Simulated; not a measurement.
**NbRu3 under changes of volume**

One of the cells (14.661 Å³/atom); the others are scaled copies at fixed shape and fractional positions:

```
Ru Nb
1.0
     3.88511    0.00000    0.00000
     0.00000    3.88511    0.00000
     0.00000    0.00000    3.88511
Ru Nb
3 1
Cartesian
  1.9426 0.0000 1.9426
  1.9426 1.9426 0.0000
  0.0000 1.9426 1.9426
  0.0000 0.0000 0.0000
```

The cell comes from a database or a generator and needn't be the stable form of this composition.

```yaml
Program: an electronic-structure code
Functional: r2SCAN
Potentials_or_basis: all-electron LAPW, scalar-relativistic
Cutoff: 241 eV (chosen from the basis error)
Basis_error_allowed: 0.002 eV/atom
k_mesh: 7 × 7 × 7
Occupations: fermi-dirac, width 0.05 eV
Spin: no spin polarisation
```

```csv
volume (Å³/atom),energy over the lowest point (meV/atom),pressure (GPa)
13.781,34.51,16.5
14.074,11.00,9.3
14.367,0.00,2.8
14.661,0.28,-3.0
14.954,?,?
15.247,29.90,-12.8
15.540,57.24,-16.9
```

Task: What does the run at 14.954 Å³/atom give?

Result: Energy over the lowest point 10.59 meV/atom; pressure -8.2 GPa.

Worked out: A Birch-Murnaghan fit of order 3 (a polynomial in V^(-2/3)) to the other rows has its minimum at 14.51 Å³/atom with B0 = V·E''(V) = 288 GPa and B' = 4.5. It gives 10.60 meV/atom at 14.954 Å³/atom, against the run's 10.59, and -dE/dV = -8.2 GPa, against -8.2.

Energies are extrapolated to zero smearing.

Time and hardware: 7 timed runs behind this (r2SCAN single point; inputs of 4 atoms) took 16 to 17 s of wall time each (median 17 s), on 2 threads of Arm Neoverse V1. Launch command: `dft run input.yaml --threads 2 --pin off --max-ram 8192MiB --backend cpu --events-out ev --progress --plain --runs-dir out`. The hosts were shared, so the times are rough. The program was a development build.
